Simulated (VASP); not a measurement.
CsH: single point with PBE

CsH:

```
Cs H
1.0
     3.18434    3.18434    0.00000
    -3.18434    3.18434    0.00000
     0.00000    0.00000    6.69033
Cs H
2 2
Direct
  0.00000 0.00000 0.00000
  0.50000 0.50000 0.50000
  0.50000 0.50000 0.00000
  0.00000 0.00000 0.50000
```

The cell isn't the ideal one: uniaxial strain along c, a, b and atoms relaxed: +4.0 %.

| Property | Result |
| --- | --- |
| Program | VASP 6.6.1 |
| Task | single point |
| Functional | PBE |
| Potentials or basis | VASP PAW PBE potentials, release 64 (Cs_sv, H) |
| Cutoff | 520 eV |
| k mesh | 6 × 6 × 4 |
| Occupations | gaussian, width 0.02 eV |
| Spin | no spin polarisation |
| Dipole correction | no |
| Further INCAR settings | ALGO = Normal; EDIFF = 1e-06; NBANDS = 18 |

- Pressure: -0.1 GPa
- Band gap on the k mesh: 2.35 eV

Stress tensor (GPa, compression positive):
```
 0.14  0.00  0.00
 0.00  0.14  0.00
 0.00  0.00 -0.61
```

Levels at points of the mesh, in eV from the valence-band top:
| k point | band 8 | band 9 | band 10 | band 11 | band 12 | band 13 |
| --- | --- | --- | --- | --- | --- | --- |
| (0.00, 0.00, 0.00) | -7.92 | -1.62 | -1.04 | 3.35 | 5.07 | 5.25 |
| (0.50, 0.00, 0.00) | -7.98 | -0.31 | -0.31 | 3.34 | 3.34 | 4.03 |
| (0.50, 0.50, 0.00) | -8.19 | -1.04 | -1.04 | 3.23 | 3.23 | 5.67 |
| (0.00, 0.00, 0.50) | -8.02 | -1.01 | -1.01 | 4.01 | 4.01 | 4.16 |
| (0.50, 0.00, 0.50) | -7.98 | 0.00 | 0.00 | 2.35 | 2.35 | 4.63 |
| (0.50, 0.50, 0.50) | -8.21 | -0.74 | -0.74 | 4.22 | 4.22 | 4.22 |

It took 46 s on 1 thread of Intel(R) Xeon(R) Platinum 8488C (Sapphire Rapids) (shared host), peak memory 0.26 GiB.

Caveat: spin-orbit coupling is left out, which moves the levels of the heavy elements. A k mesh can miss the band edges.
